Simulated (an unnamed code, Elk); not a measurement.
**NiHg: Kohn–Sham core eigenvalues**

```yaml
crystal:
  lattice:
    - [3.10170, 0.00000, 0.00000]
    - [0.00000, 3.10170, 0.00000]
    - [0.00000, 0.00000, 3.25815]
  atoms:
    - { symbol: Ni, position: [0.50000, 0.50000, 0.50000] }
    - { symbol: Hg, position: [0.00000, 0.00000, 0.00000] }
```

Atoms are numbered in the order listed.

Conventional cell: a = 3.102 Å, b = 3.102 Å, c = 3.258 Å, α = 90.00°, β = 90.00°, γ = 90.00°. Ni (atom 1) has 8 Hg at 2.73 Å and 4 Ni at 3.10 Å as nearest neighbours. Hg (atom 2) is surrounded by 8 Ni at 2.73 Å and 4 Hg at 3.10 Å.

The cell is the one relaxed in the Materials Project (mp-1057320), not relaxed further here; entries there can be hypothetical.

Spin polarisation is left out, and whether a magnetic state lies lower isn't shown here.

All numbers below come from DFT, PBE, all-electron APW+lo, Dirac cores, scalar-relativistic bands (Elk 11.2.3 with local patches).

Settings: a Γ-centred 11×11×10 k mesh, Fermi–Dirac smearing of 0.0272 eV, R·Kmax = 8 on the mean sphere radius, lmax = 10, no spin polarisation; the unnamed code's LAPW agrees with Elk's plain run of this crystal in finding no gap (where the two part, Elk's levels and gaps are left out).

Levels are Kohn–Sham eigenvalues in eV below the Fermi level. Cores are solved by the Dirac equation on point nuclei, without Breit or QED terms; the bands are scalar-relativistic. These are initial-state values: measured binding energies are usually larger (except deep s levels of the heaviest atoms), while splittings and shifts carry over better.

Ni1 (sphere radius 2.19 bohr, 26.72 e inside): 1s 8202.0, 2s 972.81, 2p1/2 847.45, 2p3/2 829.96, 3s 102.51
Hg2 (sphere radius 2.56 bohr, 78.48 e inside): 1s 83047.1, 2s 14704.5, 2p1/2 14105.4, 2p3/2 12157.3, 3s 3487.3, 3p1/2 3218.0, 3p3/2 2786.5, 3d3/2 2342.0, 3d5/2 2249.5, 4s 764.88, 4p1/2 649.54, 4p3/2 545.34, 4d3/2 357.15, 4d5/2 337.73, 4f5/2 95.57, 4f7/2 91.38, 5s 115.27

(1) What are the spin–orbit splittings of the core shells of Ni1?

## Answers

(1) 2p 17.5 eV.

Wall times with 2 atoms in the input: unnamed code, 65 s on one thread of Arm Neoverse V1. Some hosts were shared with other jobs. The unnamed code was a development build.
